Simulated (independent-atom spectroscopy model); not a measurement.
## Zr₇N₄O₈: X-ray fluorescence

Material: Zr₇N₄O₈, density 5.687 g/cm³ (from a DFT-relaxed cell). Calculated with the Sherman equation for a thick sample under monochromatic light: primary fluorescence only, ideal detector. Only a fixed set of main lines is modelled (Kα, Kβ; from Sc Lℓ, Lη, Lα, Lβ1-4,6,15, Lγ1-3; from Gd Mα and Mβ, which are rough), and Siegbahn partners within 80 eV are merged at their weighted mean. Lines under 1 keV or 0.3 % are left out.

Input settings:

```yaml
task: "xrf"
elements: ["Zr", "N", "O"]
counts: [7, 4, 8]
density: 5.687   # g/cm^3
photon_energy: 17.479   # keV
incidence_angle: 30   # deg
take_off_angle: 60   # deg
```

Conditions: 17.479 keV photons, incidence 30°, take-off 60° from the surface.

```
energy (keV)  assignment  relative intensity  depth (μm)
       1.792       Zr Lℓ                 2.8         1.5
       1.876       Zr Lη                 1.2         1.6
       2.042    Zr Lα1,2               100.0         2.0
       2.124      Zr Lβ1                51.1         2.2
       2.171      Zr Lβ6                0.73         2.3
       2.196    Zr Lβ3,4                21.3         2.4
       2.219   Zr Lβ2,15                 1.5         2.5
       2.503    Zr Lγ2,3                0.99        0.77
```

The depth is the 1/e sampling depth of each line in this geometry.

No peak is listed for N, O: its lines are not excited, lie outside the range or fall under the cut.
